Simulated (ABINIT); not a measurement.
The system is LaBi.

```
Bi La
1.0
     0.00000    3.28250    3.28250
     3.28250    0.00000    3.28250
     3.28250    3.28250    0.00000
Bi La
1 1
Direct
  0.50000 0.50000 0.50000
  0.00000 0.00000 0.00000
```

| Item | Value |
| --- | --- |
| Program | ABINIT 10.8.3 (patched build) |
| Task | relaxation of cell and atoms |
| Functional | LDA |
| Potentials or basis | JTH PAW LDA v2.0 sp |
| Cutoff | 544 eV |
| k mesh | 5 × 5 × 5 |
| Occupations | fermi-dirac, width 0.05 eV |
| Spin | no spin polarisation |

At the start: pressure -1.4 GPa; volume 35.37 Å³/atom.

How do energy, volume and symmetry change on relaxing?

Over 4 steps the energy falls by 3.9 meV/atom and the volume is 34.47 Å³/atom (-2.5 %); space group Fm-3m (No. 225, to 0.05 Å).

Step by step:
```csv
step,energy change (eV),largest force (eV/Å),pressure (GPa),volume (Å³)
1,0.0000,0.0000,-1.36,70.74
2,-0.0023,0.0000,-1.16,70.44
3,-0.0079,0.0000,0.08,68.84
4,-0.0079,0.0000,0.00,68.94
```

Final structure:
```cif
data_structure
_symmetry_space_group_name_H-M 'P 1'
_symmetry_Int_Tables_number 1
_cell_length_a 4.6025
_cell_length_b 4.6025
_cell_length_c 4.6025
_cell_angle_alpha 60.000
_cell_angle_beta 60.000
_cell_angle_gamma 60.000
_cell_volume 68.94
loop_
_atom_site_label
_atom_site_type_symbol
_atom_site_fract_x
_atom_site_fract_y
_atom_site_fract_z
_atom_site_occupancy
Bi1 Bi 0.50000 0.50000 0.50000 1
La1 La 0.00000 0.00000 0.00000 1
```

Caveat: this set keeps more shells in the core, which shifts pressures and gaps.

The LDA cell relaxation behind this (2 atoms in its input) took 17 s of wall time on 4 MPI ranks of Arm Neoverse V1. Command: `mpirun --bind-to none -np 4 abinit run.abi > log 2>&1`. The host was shared with other jobs, which can slow a run.
